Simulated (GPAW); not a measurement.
Runs of GPAW 26.7.0 on Ta2CN. Symmetry: P4/mmm, No. 123, tetragonal system. Conventional cell: a = 3.147 Å, b = 3.147 Å, c = 4.458 Å, α = 90.00°, β = 90.00°, γ = 90.00°. Ta (site symmetry 4/mmm) is surrounded by 4 C at 2.23 Å and 2 N at 2.23 Å. Around Ta (site symmetry 4/mmm) lie 4 N at 2.23 Å and 2 C at 2.23 Å. Around N (site symmetry 4/mmm) lie 6 Ta at 2.23 Å. C (site symmetry 4/mmm) has 6 Ta at 2.23 Å as nearest neighbours. The cell comes from a database or a generator and needn't be the stable form of this composition.

```csv
level,U,pressure (GPa)
PBEsol,-,-9.8
PBEsol+U,Ta d U = 4 eV,0.3
PBEsol+U,Ta d U = 8 eV,13.3
PBEsol+U,Ta d U = 1 eV,-7.5
PBEsol+U,Ta d U = 3 eV,-2.4
PBEsol+U,Ta d U = 2 eV,(a)
PBEsol+U,Ta d U = 6 eV,(b)
```

Alike in all rows: task band structure; potentials or basis PAW data sets generated in the run's folder for this functional, pw; no spin polarisation; cell as given; k mesh 7 × 7 × 5; cutoff (eV) 800; smearing fermi-dirac 0.05 eV.

Q: Fill in the values left out.

A: (a) -5.0; (b) 6.5.

Caveats: U without spin polarisation on a metal has little footing (some runs).

Wall time of the runs with 4 atoms in the input: PBEsol band structure, 49 s; PBEsol+U band structure (6 runs), 47 to 55 s each. They ran on one thread of AMD EPYC 9R45 (Zen 5). Each time covers all that its run computed. The hosts were shared with other jobs.
